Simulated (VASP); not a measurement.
**SnAu (Yuanjiangite) under changes of volume**

One of the cells (22.654 Å³/atom); the others are scaled copies at fixed shape and fractional positions:

```
Au Sn
1.0
     4.34257    0.00000    0.00000
    -2.17129    3.76078    0.00000
     0.00000    0.00000    5.54850
Au Sn
2 2
Cartesian
  0.0000 0.0000 2.7743
  0.0000 0.0000 0.0000
  2.1713 1.2536 4.1614
  0.0000 2.5072 1.3871
```

* Program: VASP 6.6.1
* Functional: PBE
* Potentials or basis: VASP PAW PBE potentials, release 64 (Au, Sn_d)
* Cutoff: 520 eV
* k mesh: 7 × 7 × 5
* Occupations: fermi-dirac, width 0.05 eV
* Spin: no spin polarisation

| volume (Å³/atom) | energy over the lowest point (meV/atom) | pressure (GPa) |
| --- | --- | --- |
| 20.877 | 114.76 | 14.1 |
| 21.321 | 79.97 | 11.2 |
| 21.765 | ? | ? |
| 22.654 | 16.46 | 4.5 |
| 23.098 | 6.06 | 2.8 |
| 23.542 | 0.00 | 1.3 |

Q: What does the run at 21.765 Å³/atom give?

A: Energy over the lowest point 52.65 meV/atom; pressure 8.7 GPa.

Worked out: A Birch-Murnaghan fit of order 3 (a polynomial in V^(-2/3)) to the other rows has its minimum at 24.09 Å³/atom, just outside them, with B0 = V·E''(V) = 60 GPa and B' = 6.9 at fixed shape and positions, which overstates the stiffness. It gives 52.62 meV/atom at 21.765 Å³/atom, against the run's 52.65, and -dE/dV = 8.7 GPa, against 8.7.

Energies are extrapolated to zero smearing.

Run times: 6 timed runs behind this (PBE equation of state; inputs of 4 atoms) took 30 to 46 s of wall time each (median 38 s), on one MPI rank of Intel Xeon Platinum 8488C (Sapphire Rapids). Launch command: `mpirun -np 1 vasp_std > vasp.out`. The hosts were shared with other jobs, which can slow a run.
